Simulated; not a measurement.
## What strain does to AsP (C2/m)

A 4-atom cell of AsP (C2/m) from a materials database, relaxed with r2SCAN+rVV10. It is monoclinic, C2/m (No. 12); conventional cell a = 10.893 Å, b = 3.488 Å, c = 4.542 Å, β = 92.0°, 21.56 Å³ an atom. P has 1 P at 2.22 Å and 2 As at 2.35 Å; As has 2 P at 2.35 Å and 1 As at 2.51 Å.

The axes x, y and z are those of this cell:
```
P As
1.0
     5.44247   -1.74384    0.20790
     5.44247    1.74384    0.20790
    -0.01847    0.00000    4.54183
P As
2 2
Cartesian
  1.0686 0.0000 0.2947
  9.7979 0.0000 4.6629
  4.2427 0.0000 2.8770
  6.6238 0.0000 2.0807
```

Unstrained: With HSE06 the gap is 0.438 eV and direct, at Y₂. Meshes: HSE06 6×6×4. Strains are changes of length per length, and xy shears are angles. After each strain the atoms were relaxed again with r2SCAN+rVV10 within the symmetry that the strain leaves, so tilts or polar shifts that break it weren't tested; points keep the names that they have in the unstrained zone. Spin-unpolarised throughout; all numbers are computed.

Changes of the least gap in eV (an overlap counts as a negative gap):
```tsv
strain	volume change (%)	space group	HSE06
xy shear, engineering strain (angle) -3.42 %	0.0	P-1	-0.022
biaxial -4.33 % in x and y, z held	-8.5	C2/m	-0.299
uniaxial +0.51 % along z	+0.5	C2/m	+0.050
isotropic +4.7 % on every length	+14.8	C2/m	+0.745
```

Xy shear, engineering strain (angle) -3.42 %. HSE06: the gap goes from 0.438 to 0.416 eV (-0.022 eV).

Biaxial -4.33 % in x and y, z held. HSE06: the gap goes from 0.438 to 0.139 eV (-0.299 eV); so small a gap is at the limit of these settings.

Uniaxial +0.51 % along z, other directions held. HSE06: the gap goes from 0.438 to 0.488 eV (+0.050 eV).

Isotropic +4.7 % on every length. HSE06: the gap goes from 0.438 to 1.183 eV (+0.745 eV); it turns from direct (Y₂) to indirect (Y₂ → (0.165, 0.165, 0.346)).

Spin-orbit coupling is left out.

Where an edge lies off the special points, it is a point of the mesh or the k point where a search put PBE's edge or least direct gap, reused for the other functionals, whose own edges may lie a little apart.

Coordinates of k points refer to the reciprocal vectors of the primitive cell of the runs.

The meshes of the hybrids are coarse, so their gaps aren't converged to the digits shown.

Timing: 5 timed runs behind this (HSE06 single point; inputs of 4 atoms) took 2.1 to 2.9 min of wall time each (median 2.3 min), on 4 threads of Arm Neoverse V1. Launch command: `dft run input.yaml --threads 4 --pin off --max-ram 4608MiB --backend cpu --events-out ev --progress --plain --runs-dir out`. The hosts were shared, and the program was a development build.
